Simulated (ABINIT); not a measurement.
Write the native input for ABINIT 10.8.3 (patched build) that does the following.

- Task: band structure
- Functional: PBEsol
- Potentials or basis: JTH PAW PBE v2.0
- Cutoff: 626 eV
- k mesh: 10 × 10 × 10
- Occupations: fermi-dirac, width 0.05 eV
- Spin: no spin polarisation
- Fine-grid cutoff: 1224.51 eV

Crystal: BaO2.

```
CELL_PARAMETERS angstrom
-1.90080 1.90080 3.38930
1.90080 -1.90080 3.38930
1.90080 1.90080 -3.38930
ATOMIC_POSITIONS crystal
Ba 0.00000 0.00000 0.00000
O 0.60930 0.60930 0.00000
O 0.39070 0.39070 0.00000
```

The input as run:

run.abi

```
# Datasets: ground state, then fixed potential
ndtset 2

# Pseudopotentials
pp_dirpath "./"
pseudos "Ba.GGA_PBE-JTH.xml, O.GGA_PBE-JTH.xml"

# Structure
acell 8.1747716943 8.1747716943 8.1747716943
rprim
    -0.4393996006     0.4393996006     0.7834896183
     0.4393996006    -0.4393996006     0.7834896183
     0.4393996006     0.4393996006    -0.7834896183
ntypat 2
znucl 56 8
natom 3
typat 1 2 2
xred
     0.0000000000     0.0000000000     0.0000000000
     0.6093000000     0.6093000000     0.0000000000
     0.3907000000     0.3907000000     0.0000000000

# Plane-wave basis
ecut 23.0
pawecutdg 45.0
pawxcdev 0

# Exchange and correlation
ixc -116133

# Bands and occupations
occopt 3
tsmear 0.00183747

# SCF cycle
nstep 100

# Output
iomode 3
prtwf 0
prteig 0
prtebands 0
enunit 1
prtden1 1

# Dataset 1
kptopt1 1
ngkpt1 10 10 10
nshiftk1 1
shiftk1 0.0 0.0 0.0
nband1 15
tolvrs1 1.0e-9

# Dataset 2: bands along G-X-Y-S-G-Z-S1-N-P-Y1-Z
iscf2 -2
getden2 1
nband2 21
nbdbuf2 4
tolwfr2 1.0e-11
kptopt2 -10
ndivsm2 8
prteig2 1
kptbounds2
     0.0000000000     0.0000000000     0.0000000000
     0.0000000000     0.0000000000     0.5000000000
    -0.1572616499     0.1572616499     0.5000000000
    -0.3286308249     0.3286308249     0.3286308249
     0.0000000000     0.0000000000     0.0000000000
     0.5000000000     0.5000000000    -0.5000000000
     0.3286308249     0.6713691751    -0.3286308249
     0.0000000000     0.5000000000     0.0000000000
     0.2500000000     0.2500000000     0.2500000000
     0.5000000000     0.5000000000    -0.1572616499
     0.5000000000     0.5000000000    -0.5000000000
```

Potentials or basis: JTH PAW PBE v2.0.

Launch:

```bash
$ abinit run.abi > log 2>&1
```

It gave:

```yaml
Pressure: -0.3 GPa
Largest_force: 0.245 eV/Å
Band_gap_on_the_k_mesh: 2.01 eV, direct
Band_gap_along_the_path: 2.01 eV, direct
```

Caveat: this set's barium file shifts pressures by 1.5 GPa and gaps by 0.1 eV against other sets; the PAW data sets were made with another functional, which shifts forces and pressure a little; spin-orbit coupling is left out, which moves the levels of the heavy elements; the atomic spheres overlap.

Run time: 3.2 min on 1 thread of Arm Neoverse V1, with other jobs on the host, peak memory 0.21 GiB.
